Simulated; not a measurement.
**One structure, 3 elements: TiS3, ZrS3, HfS3**

Plane-wave DFT with scalar-relativistic PAW potentials, cutoff 420 eV, Γ-centred meshes chosen by cell and gap, Gaussian smearing with energies taken to zero width. Every cell was relaxed (cell and atoms) in a run of its own, within the symmetry of its start. Functional: PBE.

All members share space group P2_1/m and the same sites; only the element on one set of sites changes (Ti, Zr, Hf). Members needn't be the stable form of their composition. Energies over the elements, where given, are against the elements' standard states in the same functional (H₂, N₂, O₂ and halogens uncorrected, Hg as a solid). The first member:

Space group P2_1/m (No. 11). a = 5.029 Å, b = 3.418 Å, c = 9.659 Å, α = 90.00°, β = 96.01°, γ = 90.00°
```csv
atom,site,symmetry,x,y,z
Ti,2e,m,0.2781,0.7500,0.6394
S,2e,m,0.8948,0.7500,0.2044
S,2e,m,0.2408,0.2500,0.4543
S,2e,m,0.5133,0.2500,0.7961
```

| compound | V (Å³/atom) | a (Å) | b (Å) | c (Å) | gap on mesh (eV) | energy over elements (eV/atom) |
| --- | --- | --- | --- | --- | --- | --- |
| TiS3 | 20.64 | 5.029 | 3.418 | 9.659 | 0.25 | -0.985 |
| HfS3 | 22.80 | 5.154 | 3.619 | 9.836 | 1.13 | -1.192 |

Question: Predict the member with Zr.

Answer: V (Å³/atom) 23.20, a (Å) 5.194, b (Å) 3.650, c (Å) 9.853, gap on mesh (eV) 1.14, energy over elements (eV/atom) -1.236. Interpolating linearly in period between Ti and Hf would give 21.72 Å³/atom (6.4 % too small) and a gap of 0.69 eV, with -1.088 eV/atom over the elements. Over the whole series the volume has no steady trend down the group (least for Ti); the gap has no steady trend; binding against the elements is strongest for Zr. Hf is no larger than Zr here (22.80 against 23.20 Å³/atom), as one expects from the lanthanide contraction and relativistic shrinking of 6s.

Spin-orbit coupling is left out, which matters for the bands of heavy elements. Each cell of HfS3, TiS3, ZrS3 holds layers, and where no dispersion correction was added their binding is poorly described.

Cost: 7 timed runs behind this (inputs of 2 to 32 atoms) took 5.6 s to 3 min of wall time each (median 23 s), on 1 to 10 threads of various Arm Neoverse and Intel Xeon processors (where recorded). Launch command of the longest: `dft run input.yaml --threads 2 --pin off --max-ram 5120MiB --backend cpu --events-out ev --progress --plain --runs-dir out`. Some hosts were shared with other jobs. The program was a development build.
